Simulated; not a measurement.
A run of the program:

The input input.yaml:

```yaml
crystal:
  lattice:
    - [0.0, 3.7069394613, 3.7069394613]
    - [3.7069394613, 0.0, 3.7069394613]
    - [3.7069394613, 3.7069394613, 0.0]
  atoms:
    - { symbol: K, position: [0.25, 0.25, 0.25] }
    - { symbol: K, position: [0.75, 0.75, 0.75] }
    - { symbol: S, position: [0.0, 0.0, 0.0] }
kpoints:
  mp_grid: { grid: [6, 6, 6] }
scf:
  occupations: { method: fermi_dirac, width: 0.05 }
hamiltonian:
  xc: pbesol
  pseudopotentials: { kind: all_electron, lapw: { basis_error: 0.001 } }
output:
  forces: true
  stress: true
  eigenvalues: true
  populations: true
```

Potentials or basis: all-electron LAPW, scalar-relativistic.

Run with:

```console
$ dft run input.yaml --threads 2 --pin off --max-ram 8192MiB --backend cpu --events-out ev --progress --plain --runs-dir out
```

Hardware: 2 threads of Arm Neoverse V2, with other jobs on the host.

**Question.** How long does it take, and how much memory?

**Answer.** Wall time 2.4 s on 2 threads of Arm Neoverse V2, with other jobs on the host, peak memory 0.25 GiB. Counts: scf iterations 7, plane waves 331, k points 16, bands 20.
